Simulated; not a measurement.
# Zn (element-swapped structure): how the settings move a single-point run

Question: which choices in the input matter for Zn (element-swapped structure)?

Program: an electronic-structure code. Level of theory: reference: DFT r2SCAN, plane waves, PAW, scalar-relativistic, no spin polarisation. These are calculated values, not measurements.

## 1. Starting point

The structure is hexagonal, space group P6_3/mmc (No. 194). Conventional cell: a = 2.523 Å, b = 2.523 Å, c = 4.759 Å, α = 90.00°, β = 90.00°, γ = 120.00°. Around Zn (site symmetry -6m2) lie 12 Zn at 2.52 to 2.79 Å.

Coordinates:

```
CELL_PARAMETERS angstrom
1.26170 2.18534 0.00000
-1.26170 2.18534 0.00000
0.00000 0.00000 4.75884
ATOMIC_POSITIONS crystal
Zn 0.33333 0.33333 0.25000
Zn 0.66667 0.66667 0.75000
```

## 2. Baseline

File input.yaml:

```yaml
crystal:
  lattice:
    - [1.261705, 2.185336, 0.0]
    - [-1.261705, 2.185336, 0.0]
    - [0.0, 0.0, 4.758838]
  atoms:
    - { symbol: Zn, position: [0.33333, 0.33334, 0.25] }
    - { symbol: Zn, position: [0.66666, 0.66667, 0.75] }
  symmetry: { tolerance: 0.0003 }
kpoints:
  mp_grid: { grid: [8, 8, 4], shift: [0, 0, 0] }
magnetization:
  spin_polarized: false
scf:
  occupations: { method: fermi_dirac }
hamiltonian:
  pseudopotentials: { kind: paw }
  xc: r2scan
basis:
  ecutwfc: 500
output:
  forces: true
  stress: true
  eigenvalues: true
  write_density: true
  write_potential: true
  elf: true
  volumetric_format: npy
```

Started as:

```
dft run input.yaml --threads 1 --pin off --max-ram 2560MiB --backend cpu --events-out ev --progress --plain --runs-dir out
```

## 3. Changing settings: n_extra_bands 8

Edit input.yaml of step 2 so:

```diff
@@ -15,2 +15,3 @@
   occupations: { method: fermi_dirac }
+  n_extra_bands: 8
 hamiltonian:
@@ -24,5 +25 @@
   eigenvalues: true
-  write_density: true
-  write_potential: true
-  elf: true
-  volumetric_format: npy
```

## 4. Changed: scf.algorithm density_mixing

Edit input.yaml of step 2 so:

```diff
@@ -15,2 +15,3 @@
   occupations: { method: fermi_dirac }
+  algorithm: density_mixing
 hamiltonian:
```

## 5. Variant: lower_state_search light, ecutrho_ratio 6, xc_grid 2

Edit input.yaml of step 2 so:

```diff
@@ -15,2 +15,3 @@
   occupations: { method: fermi_dirac }
+  lower_state_search: light
 hamiltonian:
@@ -20,2 +21,4 @@
   ecutwfc: 500
+  ecutrho_ratio: 6
+  xc_grid: 2
 output:
@@ -24,5 +27 @@
   eigenvalues: true
-  write_density: true
-  write_potential: true
-  elf: true
-  volumetric_format: npy
```

## 6. The same system, input altered

Edit input.yaml of step 2 so:

```diff
@@ -12,5 +12,7 @@
 magnetization:
-  spin_polarized: false
+  spin_polarized: true
+  initial_magnetization: 7
 scf:
   occupations: { method: fermi_dirac }
+  max_iter: 50
 hamiltonian:
@@ -24,5 +26 @@
   eigenvalues: true
-  write_density: true
-  write_potential: true
-  elf: true
-  volumetric_format: npy
```

(Steps that only read results are left out.)

What does the calculation give? Wanted: for each run, ending; energy change; pressure; gap; force.

The runs gave:

| run | ending | energy change | pressure (GPa) | gap (eV) | force (eV/Å) | cycles | time |
| --- | --- | --- | --- | --- | --- | --- | --- |
| reference | converged | 0 | 11.8 | 0.00 | 0.00 | 7 | 2.1 s |
| 1: n_extra_bands 8 | converged | 0.0 meV/atom | 11.8 | 0.00 | 0.00 | 7 | 1.2 s |
| 2: scf.algorithm density_mixing | converged | 0.0 meV/atom | 11.8 | 0.00 | 0.00 | 7 | 1.3 s |
| 3: lower_state_search light, ecutrho_ratio 6, xc_grid 2 | converged | +0.2 meV/atom | 11.8 | 0.00 | 0.00 | 7 | 1.1 s |
| 4: spin_polarized true, initial_magnetization 7 | converged | 0.0 meV/atom | 11.8 | 0.00 | 0.00 | 17 | 4.2 s |

Times don't compare one to one where runs were asked for different outputs or read a saved state (see the inputs); cycles may leave out searches for a lower state.

Residual by cycle in the longest SCF loop of each run; runs are numbered as in the table. The quantity is the density residual dr2, in eV.

```
cycle  reference   run 1   run 2   run 3    run 4
    1     0.0676  0.0677  0.0676  0.0676     23.1
    2     8.1e-4  8.1e-4  8.1e-4  8.1e-4     2.54
    4     3.8e-6  3.9e-6  3.8e-6  3.8e-6   0.0415
    5     6.8e-7  6.3e-7  6.8e-7  6.9e-7   0.0109
    7     1.6e-9  1.3e-9  1.6e-9  1.6e-9   6.3e-4
    8          -       -       -       -   4.8e-4
   10          -       -       -       -   4.9e-5
   11          -       -       -       -   4.0e-6
   13          -       -       -       -   9.8e-8
   14          -       -       -       -   7.6e-8
   16          -       -       -       -  9.1e-11
   17          -       -       -       -  3.1e-11
```

Of the converged runs whose energies compare with the reference's, «lower_state_search light, ecutrho_ratio 6, xc_grid 2» moves the energy most (+0.2 meV/atom).

The reference has limits of its own: its mesh is coarse for a cell with so small a gap or none; the structure is made up and not relaxed.

**Sources of the measured values.**

Zinc: structure, compression and core levels

Zinc is a hexagonal close-packed metal whose cell is stretched along $c$, so that bonding within the basal layers is stronger than between them. The anisotropy shows in the linear thermal expansion at 6.2 GPa, $15\times10^{-6}$ K$^{-1}$ along $a$ and $65\times10^{-6}$ K$^{-1}$ along $c$, from synchrotron diffraction on foil in a diamond-anvil cell with NaCl as medium [1]; the source finds both close to ambient-pressure values [1].

Compression reduces $c/a$. At room temperature the ratio falls to $\sqrt{3}$ near 10 GPa; at 600 K this takes 10.4 GPa [1]. This is the proposed isomorphic change from hcp to hcp′, with no discernible jump in volume [1]. A third-order Birch-Murnaghan fit to room-temperature data spanning both regimes gives $V_0 = 30.6 \pm 0.1$ Å$^3$ for the two-atom cell, $B_0 = 63 \pm 2$ GPa and $B_0' = 5.6 \pm 0.4$ [1]. Thermal expansion makes this volume roughly 2% larger than that of a static lattice, and the bulk modulus correspondingly lower.

Photoemission puts the Zn $2p_{3/2}$ level of a sputtered zinc film at 1021.8 eV [2]. The L$_3$ absorption edge of a 309 nm evaporated film, read at half the slope, lies at 1021.0 eV [4]. The L$_2$ edge from the same spectrum, 1048.0 eV [4], is doubtful: it implies a $2p$ splitting of 27.0 eV, against the usual 23 eV or so.

For ten monolayers of zinc on n-type GaP(100) at 298 K, the $3d$ peak lies at $-10.6 \pm 0.1$ eV relative to the Fermi level, with its spin-orbit components unresolved [3]; this describes a supported overlayer, not bulk zinc.

Sources

[1] "High-pressure high-temperature phase diagram of zinc" (2018, arXiv:1806.09412)
[2] "Zn1−xTex Ovonic Threshold Switching Device Performance and its Correlation to Material Parameters" (2018, doi:10.1038/s41598-018-30207-0)
[3] "Ultrafast time-resolved extreme ultraviolet (XUV) photoelectron spectroscopy of hole transfer in a Zn/n-GaP Schottky junction" (2018, doi:10.1063/1.5046776)
[4] "Demonstration of Near Edge X-ray Absorption Fine Structure Spectroscopy of Transition Metals Using Xe/He Double Stream Gas Puff Target Soft X-ray Source" (2021, doi:10.3390/ma14237337)

Cost: 5 timed runs behind this (inputs of 2 atoms) needed 1.1 to 4.2 s of wall time each (median 1.3 s), on one thread of Intel Xeon 6975P-C (Granite Rapids). The hosts were shared with other jobs. The program was a development build.
